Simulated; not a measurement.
This session for an optical spectrum of HfS₂, space group P-3m1 with the program through its Python package holds a mistake.

Run as a notebook:

In [1]:
```python
import dft as az
import numpy as np
```

In [2]:
```python
vectors = np.array([
    [3.639664, 0.0, 0.0],
    [-1.819832, 3.152042, 0.0],
    [0.0, 0.0, 6.055562],
])
crystal = (
    az.Lattice.of(vectors)
    .atom("Hf", (0.0, 0.0, 0.0))
    .atom("S", (2 / 3, 1 / 3, 0.763952))
    .atom("S", (1 / 3, 2 / 3, 0.236048))
)
```

In [3]:
```python
[site.symbol for site in crystal.resolved().sites]
```
Out [3]:
```text
['Hf', 'S', 'S']
```

In [4]:
```python
base = crystal.calculation()
base = base.functional("LDA")
base = base.basis(420)
base = base.occupations("fixed")
base = base.optics(energy_step=0.05, nscf_kmesh=(12, 12, 4), broadening_width=0.2)
res = base.run()
spectra = res.optics()
energy, filling = np.asarray(spectra.photon_energy_ev), spectra.band_filling
gapped = filling.kind == "insulating"
eps1 = np.asarray(filling.eps1 if gapped else filling.eps1_interband)[:3].mean(axis=0)
eps2 = np.asarray(filling.eps2 if gapped else filling.eps2_interband)[:3].mean(axis=0)
print("filling:", filling.kind, "- valid up to", round(spectra.valid_up_to_ev, 2), "eV,", spectra.n_bands, "bands")
top = min(12, spectra.valid_up_to_ev)
print("E (eV)    eps1      eps2")
for e in np.arange(0.5, top + 0.01, 0.5):
    print(f"{e:5.1f} {np.interp(e, energy, eps1):9.3f} {np.interp(e, energy, eps2):9.3f}")
if gapped:
    print("eps_inf, bands beyond those summed included:", np.round(filling.eps_inf[:3], 3))
print("f-sum electrons:", np.round(filling.get("f_sum_n_eff"), 3))
```
```text
Traceback (most recent call last):
  File "<cell 4>", line 6, in <module>
    res = base.run()
  ...
dft.errors.InputError: no k-points: add .kpoints(mesh), or .kpoints with spacing=, density= or length=, or points= for k-points listed one by one  [kpoints.mp_grid]
```

Find the fault and give the corrected session.

The fault: the k-points aren't stated. Mended:

```diff
--- before
+++ after
@@
 base = base.basis(420)
+base = base.kpoints(6, 6, 4)
 base = base.occupations("fixed")
```

The cells in order, each with its output:

(earlier cells as before)

In [4]:
```python
base = crystal.calculation()
base = base.functional("LDA")
base = base.basis(420)
base = base.kpoints(6, 6, 4)
base = base.occupations("fixed")
base = base.optics(energy_step=0.05, nscf_kmesh=(12, 12, 4), broadening_width=0.2)
res = base.run()
spectra = res.optics()
energy, filling = np.asarray(spectra.photon_energy_ev), spectra.band_filling
gapped = filling.kind == "insulating"
eps1 = np.asarray(filling.eps1 if gapped else filling.eps1_interband)[:3].mean(axis=0)
eps2 = np.asarray(filling.eps2 if gapped else filling.eps2_interband)[:3].mean(axis=0)
print("filling:", filling.kind, "- valid up to", round(spectra.valid_up_to_ev, 2), "eV,", spectra.n_bands, "bands")
top = min(12, spectra.valid_up_to_ev)
print("E (eV)    eps1      eps2")
for e in np.arange(0.5, top + 0.01, 0.5):
    print(f"{e:5.1f} {np.interp(e, energy, eps1):9.3f} {np.interp(e, energy, eps2):9.3f}")
if gapped:
    print("eps_inf, bands beyond those summed included:", np.round(filling.eps_inf[:3], 3))
print("f-sum electrons:", np.round(filling.get("f_sum_n_eff"), 3))
```
```text
filling: insulating - valid up to 4.33 eV, 23 bands
E (eV)    eps1      eps2
  0.5     8.521     0.000
  1.0     9.365     0.000
  1.5    11.907     0.073
  2.0    17.196     7.518
  2.5     4.938    19.332
  3.0    -2.138     7.374
  3.5     0.518     3.750
  4.0     2.524     3.341
eps_inf, bands beyond those summed included: [11.444 11.444  7.596]
f-sum electrons: [10.439 10.439  8.583]
```

Notes:
- Spin is left out of this run.
- Averages over directions belong to no single polarisation, least of all in layered crystals.
- Spin-orbit coupling, which matters for elements this heavy, is left out.
- The structure comes from a database of computed cells and needn't be a stable or known phase.
- Independent-particle spectra on Kohn-Sham bands hold no excitons, and semilocal gaps are too small.
- Run time: 62 s on 1 thread of Arm Neoverse V2, on a shared host, peak memory 0.73 GiB.
